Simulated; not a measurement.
# AlGaAs₂: a line through a two-coordinate scan

How does the energy of AlGaAs₂ (R3m, No. 160; 4 atoms in the cell) vary with lattice constant a (and b), at lattice constant c = 18.29 Å?

Program: an electronic-structure code. Level of theory: DFT LDA, scalar-relativistic, plane waves, PAW. These are calculated values, not measurements.

1 further run of the same task is left out (set aside as unsound or not needed).

## (1) The starting structure

The structure is trigonal, space group R3m (No. 160). Conventional cell: a = 3.972 Å, b = 3.972 Å, c = 19.456 Å, α = 90.00°, β = 90.00°, γ = 120.00°. Around Al (site symmetry 3m) lie 4 As at 2.43 to 2.44 Å. Ga (site symmetry 3m) has 4 As at 2.43 Å as nearest neighbours. As (site symmetry 3m) is surrounded by 3 Ga at 2.43 Å and 1 Al at 2.44 Å. As (site symmetry 3m) is surrounded by 1 Ga at 2.43 Å and 3 Al at 2.43 Å.

As a file:

```
CELL_PARAMETERS angstrom
1.98596 1.14660 6.48546
-1.98596 1.14660 6.48546
0.00000 -2.29319 6.48546
ATOMIC_POSITIONS crystal
Al 0.99973 0.99973 0.99973
Ga 0.50018 0.50018 0.50018
As 0.12507 0.12507 0.12507
As 0.62502 0.62502 0.62502
```

It goes back to an entry of the Materials Project, which need not be the stable form.

This cell was relaxed beforehand with the same method: volume 22.15 Å³/atom, gap on the mesh 0.86 eV.

## (2) The scan

The energy is mapped over the lattice constants a and c of the conventional cell.

- lattice constant a (and b): 5 values from 3.694 to 4.250 Å
- lattice constant c: 5 values from 17.12 to 21.79 Å

Nothing else is relaxed (fractional coordinates fixed). Energies count from the relaxed crystal. Points are written as (first, second).

## (3) Grid point (3.694 Å, 18.29 Å)

Input file input.yaml:

```yaml
crystal:
  lattice:
    - [1.84695, 1.0663370797, 6.0963333333]
    - [-1.84695, 1.0663370797, 6.0963333333]
    - [0.0, -2.1326741594, 6.0963333333]
  atoms:
    - { symbol: Al, position: [0.9997302793, 0.9997302793, 0.9997302793] }
    - { symbol: Ga, position: [0.5001818167, 0.5001818167, 0.5001818167] }
    - { symbol: As, position: [0.125065626, 0.125065626, 0.125065626] }
    - { symbol: As, position: [0.625023278, 0.625023278, 0.625023278] }
basis:
  ecutwfc: 420
kpoints:
  mp_grid: { grid: [9, 9, 9] }
hamiltonian:
  xc: lda
scf:
  occupations: { method: gaussian, width: 0.05 }
output:
  forces: true
  stress: true
  eigenvalues: true
```

Launch:

```sh
$ dft run input.yaml --threads 1 --pin off --max-ram 2048MiB --backend cpu --events-out ev --progress --plain --runs-dir out
```

Log, shortened:

```text
Warning: RAYON_NUM_THREADS=1 ignored (pool sized by the plan → 1); use --threads N
[...]
Pseudopotentials: kind: paw
Pseudopotential: Al, paw, valence charge 3, recommended cutoff 420 eV (normal), Al.paw
Pseudopotential: Ga, paw, valence charge 13, recommended cutoff 420 eV (normal), Ga.paw
Pseudopotential: As, paw, valence charge 15, recommended cutoff 420 eV (normal), As.paw
Functional definition: SPW92
[...]
Crystal: 4 atoms, lattice volume = 72.039 Å³
Basis set: ecut = 420 eV, 1425 PW (Γ), FFT grids on a1−a3, a2−a3, a3
Bands: 28, of which v1, the nominal top of the filled ones, is band 23 counted from 1 (22 counted from 0)
Symmetry: 6 space group operations
Space group: R3m (ITA 160), of the structure as read, at distance tolerance 4.2e-5 Å
k-points: 85 of 729 (time reversal used)
[...]
SCF iter   1: F=—  HF=-13767.722984 eV  |F-HF|=—  |Δ(HF+E_count)|=         —  Δρ=4.79e-3  dr2=9.99e-3  ethr=1.77e-3  ⟨swp⟩=6.4  Hψ=11188  notcnv=0
[...]
SCF iter   7: F=-13767.718275 eV  HF=-13767.718275 eV  |F-HF|=2.76e-8  |Δ(HF+E_count)|=   2.73e-8  Δρ=3.47e-6  dr2=1.44e-8  ethr=2.17e-10  ⟨swp⟩=5.1  Hψ=10016  notcnv=0
[...]
SCF converged after 7 iterations
Free energy (F): -13767.718275 eV
[...]
E sigma→0 (E₀):  -13767.718275 eV
Fermi energy:    10.602645 eV
[...]
--- Forces (eV/Å), atoms counted from 1 ---
  atom   1  Al     0.00000000     0.00000000     0.25649545
  atom   2  Ga    -0.00000000     0.00000000     0.17410909
  atom   3  As     0.00000000    -0.00000000    -0.22684091
  atom   4  As     0.00000000    -0.00000000    -0.20376970
[...]
--- Stress (GPa, compression-positive) ---
       25.470914       0.000000      -0.000000
        0.000000      25.470914       0.000000
       -0.000000       0.000000      22.257998
  P = ⅓ Tr σ = 24.3999 GPa (243.999 kbar)
--- Band table (eV; the first three rows and the last of 85) ---
  k-point 0: bands = ["-25.1157", "-25.1157", "-25.0889", "-25.0794", "-25.0794", "-24.9169", "-24.8982", "-24.8982", "-24.8739", "-24.8739", "-5.1617", "-5.0448", "-5.0448", "-4.9174", "-4.9174", "-3.9065", "-1.6259", "2.7042", "8.9179", "8.9179", "10.0696", "10.1718", "10.1718", [...]
[...]
```

Run time: 8.2 s. Hardware: 1 thread of Intel Xeon 6975P-C (Granite Rapids), shared host; peak memory 0.46 GiB.

That is 264 meV/atom from the zero.

## (4) Grid point (3.833 Å, 18.29 Å)

Changes to input.yaml since step 3:

```diff
@@ -2,5 +2,5 @@
   lattice:
-    - [1.84695, 1.0663370797, 6.0963333333]
-    - [-1.84695, 1.0663370797, 6.0963333333]
-    - [0.0, -2.1326741594, 6.0963333333]
+    - [1.91645, 1.1064629234, 6.0963333333]
+    - [-1.91645, 1.1064629234, 6.0963333333]
+    - [0.0, -2.2129258468, 6.0963333333]
   atoms:
```

Launch:

```sh
$ dft run input.yaml --threads 1 --pin off --max-ram 2048MiB --backend cpu --events-out ev --progress --plain --runs-dir out
```

Log, shortened:

```text
Warning: RAYON_NUM_THREADS=1 ignored (pool sized by the plan → 1); use --threads N
[...]
[... 5 set-up lines as earlier in the session ...]
[...]
Crystal: 4 atoms, lattice volume = 77.563 Å³
Basis set: ecut = 420 eV, 1497 PW (Γ), FFT grids on a1−a3, a2−a3, a3
Bands: 28, of which v1, the nominal top of the filled ones, is band 23 counted from 1 (22 counted from 0)
[... 1 set-up line as earlier in the session ...]
Space group: R3m (ITA 160), of the structure as read, at distance tolerance 4.3e-5 Å
k-points: 85 of 729 (time reversal used)
[...]
SCF iter   1: F=—  HF=-13768.341225 eV  |F-HF|=—  |Δ(HF+E_count)|=         —  Δρ=4.73e-3  dr2=1.11e-2  ethr=1.77e-3  ⟨swp⟩=6.3  Hψ=10959  notcnv=0
[...]
SCF iter   7: F=-13768.336420 eV  HF=-13768.336420 eV  |F-HF|=2.38e-8  |Δ(HF+E_count)|=   1.30e-8  Δρ=3.39e-6  dr2=1.53e-8  ethr=2.17e-10  ⟨swp⟩=5.0  Hψ=9874  notcnv=0
[...]
SCF converged after 7 iterations
Free energy (F): -13768.336420 eV
[...]
E sigma→0 (E₀):  -13768.336420 eV
Fermi energy:    9.598865 eV
[...]
--- Forces (eV/Å), atoms counted from 1 ---
  atom   1  Al     0.00000000     0.00000000    -0.42461618
  atom   2  Ga     0.00000000     0.00000000    -0.46758727
  atom   3  As     0.00000000    -0.00000000     0.40664258
  atom   4  As     0.00000000    -0.00000000     0.48556156
[...]
--- Stress (GPa, compression-positive) ---
       11.322993       0.000000       0.000000
        0.000000      11.322993      -0.000000
        0.000000      -0.000000      17.819264
  P = ⅓ Tr σ = 13.4884 GPa (134.884 kbar)
--- Band table (eV; the first three rows and the last of 85) ---
[... band rows left out ...]
[...]
```

Run time: 8.1 s. Hardware: 1 thread of Intel Xeon 6975P-C (Granite Rapids), shared host; peak memory 0.46 GiB.

Energy on the map's scale: 109 meV/atom.

## (5) The run at (3.972 Å, 18.29 Å)

Changes to input.yaml since step 4:

```diff
@@ -2,5 +2,5 @@
   lattice:
-    - [1.91645, 1.1064629234, 6.0963333333]
-    - [-1.91645, 1.1064629234, 6.0963333333]
-    - [0.0, -2.2129258468, 6.0963333333]
+    - [1.985964573, 1.1465971808, 6.0963333333]
+    - [-1.985964573, 1.1465971808, 6.0963333333]
+    - [0.0, -2.2931943617, 6.0963333333]
   atoms:
```

Launch:

```sh
$ dft run input.yaml --threads 1 --pin off --max-ram 2048MiB --backend cpu --events-out ev --progress --plain --runs-dir out
```

Log, shortened:

```text
Warning: RAYON_NUM_THREADS=1 ignored (pool sized by the plan → 1); use --threads N
[...]
[... 5 set-up lines as earlier in the session ...]
[...]
Crystal: 4 atoms, lattice volume = 83.292 Å³
Basis set: ecut = 420 eV, 1647 PW (Γ), FFT grids on a1−a3, a2−a3, a3
Bands: 28, of which v1, the nominal top of the filled ones, is band 23 counted from 1 (22 counted from 0)
[... 1 set-up line as earlier in the session ...]
Space group: R3m (ITA 160), of the structure as read, at distance tolerance 4.4e-5 Å
k-points: 85 of 729 (time reversal used)
[...]
SCF iter   1: F=—  HF=-13768.559278 eV  |F-HF|=—  |Δ(HF+E_count)|=         —  Δρ=4.64e-3  dr2=1.22e-2  ethr=1.77e-3  ⟨swp⟩=6.3  Hψ=10860  notcnv=0
[...]
SCF iter   7: F=-13768.554415 eV  HF=-13768.554415 eV  |F-HF|=2.84e-8  |Δ(HF+E_count)|=   1.36e-8  Δρ=3.49e-6  dr2=1.73e-8  ethr=2.17e-10  ⟨swp⟩=4.7  Hψ=9321  notcnv=0
[...]
SCF converged after 7 iterations
Free energy (F): -13768.554415 eV
[...]
E sigma→0 (E₀):  -13768.554415 eV
Fermi energy:    8.547750 eV
[...]
--- Forces (eV/Å), atoms counted from 1 ---
  atom   1  Al     0.00000000     0.00000000    -0.88682585
  atom   2  Ga     0.00000000     0.00000000    -0.89597411
  atom   3  As     0.00000000    -0.00000000     0.83139655
  atom   4  As    -0.00000000    -0.00000000     0.95141619
[...]
--- Stress (GPa, compression-positive) ---
        1.549962       0.000000       0.000000
        0.000000       1.549962      -0.000000
        0.000000      -0.000000      14.515685
  P = ⅓ Tr σ = 5.8719 GPa (58.719 kbar)
--- Band table (eV; the first three rows and the last of 85) ---
[... band rows left out ...]
[...]
```

It took 8.9 s on 1 thread of Intel Xeon 6975P-C (Granite Rapids), shared host; peak memory 0.47 GiB.

On the map this point reads 55 meV/atom.

## (6) The run at (4.111 Å, 18.29 Å)

Changes to input.yaml since step 5:

```diff
@@ -2,5 +2,5 @@
   lattice:
-    - [1.985964573, 1.1465971808, 6.0963333333]
-    - [-1.985964573, 1.1465971808, 6.0963333333]
-    - [0.0, -2.2931943617, 6.0963333333]
+    - [2.05545, 1.1867146108, 6.0963333333]
+    - [-2.05545, 1.1867146108, 6.0963333333]
+    - [0.0, -2.3734292216, 6.0963333333]
   atoms:
```

Launch:

```sh
$ dft run input.yaml --threads 1 --pin off --max-ram 2048MiB --backend cpu --events-out ev --progress --plain --runs-dir out
```

Log, shortened:

```text
Warning: RAYON_NUM_THREADS=1 ignored (pool sized by the plan → 1); use --threads N
[...]
[... 5 set-up lines as earlier in the session ...]
[...]
Crystal: 4 atoms, lattice volume = 89.222 Å³
Basis set: ecut = 420 eV, 1707 PW (Γ), FFT grids on a1−a3, a2−a3, a3
Bands: 28, of which v1, the nominal top of the filled ones, is band 23 counted from 1 (22 counted from 0)
[... 1 set-up line as earlier in the session ...]
Space group: R3m (ITA 160), of the structure as read, at distance tolerance 4.5e-5 Å
k-points: 85 of 729 (time reversal used)
[...]
SCF iter   1: F=—  HF=-13768.485968 eV  |F-HF|=—  |Δ(HF+E_count)|=         —  Δρ=4.53e-3  dr2=1.26e-2  ethr=1.77e-3  ⟨swp⟩=6.3  Hψ=10734  notcnv=0
[...]
SCF iter   7: F=-13768.481222 eV  HF=-13768.481222 eV  |F-HF|=1.53e-8  |Δ(HF+E_count)|=   2.44e-8  Δρ=6.05e-6  dr2=3.65e-8  ethr=2.17e-10  ⟨swp⟩=8.0  Hψ=10649  notcnv=0
[...]
SCF converged after 7 iterations
Free energy (F): -13768.481222 eV
[...]
E sigma→0 (E₀):  -13768.481222 eV
Entropy (-TS):   -0.000000 eV (-0.000 meV/atom)
Fermi energy:    7.420507 eV
[...]
--- Forces (eV/Å), atoms counted from 1 ---
  atom   1  Al     0.00000000    -0.00000000    -1.18868320
  atom   2  Ga     0.00000000    -0.00000000    -1.17606431
  atom   3  As    -0.00000000     0.00000000     1.11154248
  atom   4  As    -0.00000000     0.00000000     1.25322715
[...]
--- Stress (GPa, compression-positive) ---
       -5.012357       0.000000      -0.000000
        0.000000      -5.012357       0.000000
       -0.000000       0.000000      12.008393
  P = ⅓ Tr σ = 0.6612 GPa (6.612 kbar)
--- Band table (eV; the first three rows and the last of 85) ---
[...]
```

Run time: 9.1 s. Hardware: 1 thread of Intel Xeon 6975P-C (Granite Rapids), shared host; peak memory 0.49 GiB.

On the map this point reads 73 meV/atom.

## (7) The run at (4.250 Å, 18.29 Å)

Changes to input.yaml since step 6:

```diff
@@ -2,5 +2,5 @@
   lattice:
-    - [2.05545, 1.1867146108, 6.0963333333]
-    - [-2.05545, 1.1867146108, 6.0963333333]
-    - [0.0, -2.3734292216, 6.0963333333]
+    - [2.125, 1.226869322, 6.0963333333]
+    - [-2.125, 1.226869322, 6.0963333333]
+    - [0.0, -2.4537386441, 6.0963333333]
   atoms:
```

Launch:

```sh
$ dft run input.yaml --threads 1 --pin off --max-ram 2048MiB --backend cpu --events-out ev --progress --plain --runs-dir out
```

Log, shortened:

```text
Warning: RAYON_NUM_THREADS=1 ignored (pool sized by the plan → 1); use --threads N
[...]
[... 5 set-up lines as earlier in the session ...]
[...]
Crystal: 4 atoms, lattice volume = 95.362 Å³
Basis set: ecut = 420 eV, 1821 PW (Γ), FFT grids on a1−a3, a2−a3, a3
Bands: 28, of which v1, the nominal top of the filled ones, is band 23 counted from 1 (22 counted from 0)
[... 1 set-up line as earlier in the session ...]
Space group: R3m (ITA 160), of the structure as read, at distance tolerance 4.6e-5 Å
k-points: 85 of 729 (time reversal used)
[...]
SCF iter   1: F=—  HF=-13768.206072 eV  |F-HF|=—  |Δ(HF+E_count)|=         —  Δρ=4.46e-3  dr2=1.31e-2  ethr=1.77e-3  ⟨swp⟩=6.2  Hψ=10655  notcnv=0
[...]
SCF iter   7: F=-13768.201515 eV  HF=-13768.201515 eV  |F-HF|=3.69e-8  |Δ(HF+E_count)|=   1.88e-8  Δρ=6.67e-6  dr2=5.78e-8  ethr=2.17e-10  ⟨swp⟩=8.0  Hψ=10278  notcnv=0
[...]
SCF converged after 7 iterations
Free energy (F): -13768.201515 eV
[...]
E sigma→0 (E₀):  -13768.201511 eV
Entropy (-TS):   -0.000009 eV (-0.002 meV/atom)
Fermi energy:    6.398004 eV
[...]
--- Forces (eV/Å), atoms counted from 1 ---
  atom   1  Al     0.00000000     0.00000000    -1.37573609
  atom   2  Ga     0.00000000     0.00000000    -1.36145163
  atom   3  As    -0.00000000    -0.00000000     1.29922666
  atom   4  As    -0.00000000    -0.00000000     1.43799661
[...]
--- Stress (GPa, compression-positive) ---
       -9.229492       0.000000       0.000000
        0.000000      -9.229492      -0.000000
        0.000000      -0.000000      10.061997
  P = ⅓ Tr σ = -2.7990 GPa (-27.990 kbar)
--- Band table (eV; the first three rows and the last of 85) ---
[... band rows left out ...]
[...]
```

It took 11 s on 1 thread of Intel Xeon 6975P-C (Granite Rapids), shared host; peak memory 0.5 GiB.

On the map this point reads 143 meV/atom.

## (8) What came out

| lattice constant a (and b) (Å) | step | energy (meV/atom) | slope (meV/atom per Å) | pressure (GPa) | band gap on the k-mesh (eV) | largest force on an atom (eV/Å) |
| --- | --- | --- | --- | --- | --- | --- |
| 3.694 | 3 | 264 | −1550 | 24.4 | 0.86 | 0.26 |
| 3.833 | 4 | 109 | −715 | 13.5 | 1.00 | 0.49 |
| 3.972 | 5 | 55 | −101 | 5.9 | 0.76 | 0.95 |
| 4.111 | 6 | 73 | 339 | 0.7 | 0.29 | 1.25 |
| 4.250 | 7 | 143 | 646 | −2.8 | 0.16 | 1.44 |

Energies count from the relaxed crystal. Slopes come from the forces (and the stress, where the cell changes), not from differences of energies.

In words: The lowest point of the line is at 3.972 Å, 55 meV/atom from the zero. Energies and slopes round the minimum, fitted together, put the minimum at 3.9997 Å, with a curvature of about 3500 meV/atom per Å². The well is lopsided: two grid steps out, the energy rises by 209 meV/atom towards smaller values and 88 meV/atom towards larger ones. The highest point computed, at 3.694 Å, lies 209 meV/atom above the lowest. This is one cut through a surface in two coordinates; the map's lowest point lies off it. The gap on the mesh closes on part of the grid.

These are semilocal Kohn-Sham gaps, which aren't the measured quantity. Such gaps usually fall short of the measured ones.
